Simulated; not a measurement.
Cell and atoms are relaxed with the symmetry kept. Start:

```yaml
crystal:
  lattice:
    - [2.75588, 0.00000, 0.00000]
    - [0.00000, 2.75588, 0.00000]
    - [0.00000, 0.00000, 6.34762]
  atoms:
    - { symbol: Zn, position: [0.50000, 0.50000, 0.25864] }
    - { symbol: Zn, position: [0.50000, 0.50000, 0.74136] }
    - { symbol: Cu, position: [0.00000, 0.00000, 0.00000] }
    - { symbol: Ni, position: [0.00000, 0.00000, 0.50000] }
```

These are results of an electronic-structure code, DFT PBE, scalar-relativistic, plane waves, PAW, not measurements.

Cutoff 420 eV; k points 16×16×8 on the computed 4-atom cell (Γ-centred); Gaussian smearing, width 0.10 eV; no spin polarisation.

Question: What does it relax to?

Answer: The volume increases by 0.52 Å³/atom to 12.58 Å³/atom, and the energy falls by 12.9 meV/atom. Final structure:
```cif
data_structure
_symmetry_space_group_name_H-M 'P 1'
_symmetry_Int_Tables_number 1
_cell_length_a 2.6828
_cell_length_b 2.6828
_cell_length_c 6.9894
_cell_angle_alpha 90.000
_cell_angle_beta 90.000
_cell_angle_gamma 90.000
_cell_volume 50.30
loop_
_atom_site_label
_atom_site_type_symbol
_atom_site_fract_x
_atom_site_fract_y
_atom_site_fract_z
_atom_site_occupancy
Zn1 Zn 0.50000 0.50000 0.26046 1
Zn2 Zn 0.50000 0.50000 0.73954 1
Cu1 Cu 0.00000 0.00000 0.00000 1
Ni1 Ni 0.00000 0.00000 0.50000 1
```

Spin polarisation was left out, and a magnetic state may lie lower.

A run of the PBE cell relaxation behind this (4 atoms in its input) took 78 s on 4 threads of Arm Neoverse V2, with a peak memory of 0.65 GiB. Launch command: `dft run input.yaml --threads 4 --pin off --max-ram 9216MiB --backend cpu --events-out ev --progress --plain --runs-dir out`. The host was shared, so the time is rough. The program was a development build.
